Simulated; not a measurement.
TePd, DFT, PBEsol, PAW with the program's default frozen-core files, scalar-relativistic, run on 1 thread of Arm Neoverse V2 on a shared host.

The geometry is COD entry 9008909, unchecked; take it as a test cell. The listed cell was then made from it by scaling, straining or moving an atom.

Command: `dft run input.yaml --threads 1 --pin off --max-ram 4096MiB --backend cpu --events-out ev --progress --plain --runs-dir out`

```yaml
crystal:
  lattice:
    - [4.1520982337, 0.0, 0.0]
    - [-2.0760491169, 3.5958225494, 0.0]
    - [0.0, 0.0, 5.615181]
  atoms:
    - { symbol: Te, position: [0.3333333333, 0.6666666667, 0.25] }
    - { symbol: Te, position: [0.6666666667, 0.3333333333, 0.75] }
    - { symbol: Pd, position: [0.0, 0.0, 0.0] }
    - { symbol: Pd, position: [0.0, 0.0, 0.5] }
kpoints:
  mp_grid: { grid: [11, 11, 7] }
scf:
  occupations: { method: fermi_dirac, width: 0.03 }
hamiltonian:
  xc: pbesol
  pseudopotentials: { kind: paw }
output:
  forces: true
  stress: true
  eigenvalues: true
  efg: { contact_densities: true }
  write_density: true
  write_potential: true
  elf: true
  volumetric_format: npy
```

(1) How large is the problem that the program sets up?

(2) Estimate the wall time and the peak memory.

(3) And the same cell and mesh by crystal-made all-electron datasets, asked for forces, stress, eigenvalues, efg, on the same hardware?

Results:

(1) 64 irreducible k-points, 1633 plane waves at Γ, 41 bands.

(2) 16 s of wall time for 6 SCF iterations, with a peak of 0.5 GiB. Times on shared machines scatter by tens of per cent.

(3) 19 s, peak memory 0.7 GiB.
